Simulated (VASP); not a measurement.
Wanted: the native input for a VASP 6.6.1 run.

```yaml
Task: single point
Functional: PBE
Potentials_or_basis: VASP PAW PBE potentials, release 64 (B, P)
Cutoff: 520 eV
k_mesh: 12 × 12 × 6
Occupations: gaussian, width 0.05 eV
Spin: no spin polarisation
Dipole_correction: no
Further_INCAR_settings: ALGO = Fast; EDIFF = 1e-06; NBANDS = 16
```

The structure of BP lies in POSCAR:

```
BP
1.0
    3.2319966208      0.0000000000      0.0000000000
   -1.6159983104      2.7989911785      0.0000000000
    0.0000000000      0.0000000000      5.1480473249
B P
2 2
Direct
    0.6666666667      0.3333333333      0.5004073400
    0.3333333333      0.6666666667      0.0004073400
    0.6666666667      0.3333333333      0.8745926600
    0.3333333333      0.6666666667      0.3745926600
```

Measurements of this composition are mostly on another form, of space group No. 216.

The input as run:

INCAR

```
SYSTEM = BP
ALGO = Fast ; EDIFF = 1E-6
ENCUT = 520 ; GGA = PE
ISIF = 2 ; ISMEAR = 0
LASPH = .TRUE. ; LCHARG = .TRUE.
LELF = .TRUE. ; LREAL = .FALSE.
LVHAR = .TRUE. ; LWAVE = .FALSE.
NBANDS = 16 ; NELM = 100
PREC = Accurate ; SIGMA = 0.05
```

KPOINTS

```
k-points
0
G
  12 12 6
  0 0 0
```

Potentials or basis: VASP PAW PBE potentials, release 64 (B, P).

Launch:

```bash
$ cat potpaw_PBE.64/B/POTCAR potpaw_PBE.64/P/POTCAR > POTCAR
$ mpirun -np 1 vasp_std > vasp.out
```

It gave:

```json
{
 "Pressure": "1.9 GPa",
 "Largest force": "0.374 eV/Å",
 "Band gap on the k mesh": "0.87 eV, indirect (least direct gap 2.39 eV)"
}
```

Wall time 48 s on 1 thread of Intel(R) Xeon(R) Platinum 8488C (Sapphire Rapids), on a shared host, peak memory 0.18 GiB.
